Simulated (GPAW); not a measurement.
Runs of GPAW 26.7.0 on CuO. The typed cell holds 4 atoms: a = 2.880 Å, b = 2.880 Å, c = 5.176 Å, α = 89.81°, β = 89.81°, γ = 89.22°. The cell comes from a database or a generator and needn't be the stable form of this composition.

```tsv
task	level	potentials or basis	k mesh	cutoff (eV)	maxiter	band path	band points	ranks	convergence	mesh quality	gap on the mesh (eV)	pressure (GPa)	largest force (eV/Å)
band structure	LDA	the program's PAW data sets (release 1.2.1) made for this functional, pw	6 × 6 × 4	800	150	GYFLI,I1ZF1,YX1,XGN,MG	80	-	-	coarse	-	-7.0	0.02
band structure	PBEsol	PAW data sets generated in the run's folder for this functional, pw	6 × 6 × 4	800	150	GYFLI,I1ZF1,YX1,XGN,MG	80	-	-	coarse	-	(b)	0.01
band structure	r2SCAN	GPAW PAW data sets (gpaw-data 1.2.1), pw	6 × 6 × 4	800	150	GYFLI,I1ZF1,YX1,XGN,MG	80	4	-	coarse	-	1.2	0.01
single point	PBEsol	PAW data sets generated in the run's folder for this functional, pw	9 × 9 × 5	800	150	-	-	-	-	not flagged	none	(a)	0.01
single point	LDA	the program's PAW data sets (release 1.2.1) made for this functional, pw	7 × 7 × 4	600	120	-	-	-	default	not flagged	none	-10.8	0.01
```

Alike in all rows: no spin polarisation; cell as given; smearing fermi-dirac 0.05 eV.

Task: Estimate the missing entries.

Result: (a) 0.7; (b) 0.6.

Caveats: some runs use coarse meshes; the run has no spin polarisation; semilocal functionals often make such compounds metallic where correlation or magnetic order opens a gap, which also shifts bond lengths; the PAW data sets were made with another functional, which shifts forces and pressure a little (some runs); the cutoff is short for stress and forces, so pressures can be off by a GPa or more (some runs).

A k mesh can miss the band edges.

A gap of «none» marks a metal or a gap under the smearing width.

Not every run made on this cell is shown here.

Wall-clock times with 4 atoms in the input: LDA single point, 1.8 min on one thread; r2SCAN band structure, 1.8 min on 4 MPI ranks; PBEsol band structure, 2.6 min on one thread; LDA band structure, 2.8 min on one thread; PBEsol single point, 3.9 min on one thread. They ran on various Arm Neoverse and Intel Xeon processors. The times give a sense of scale, and aren't a controlled comparison. The hosts were shared, so the times are rough.
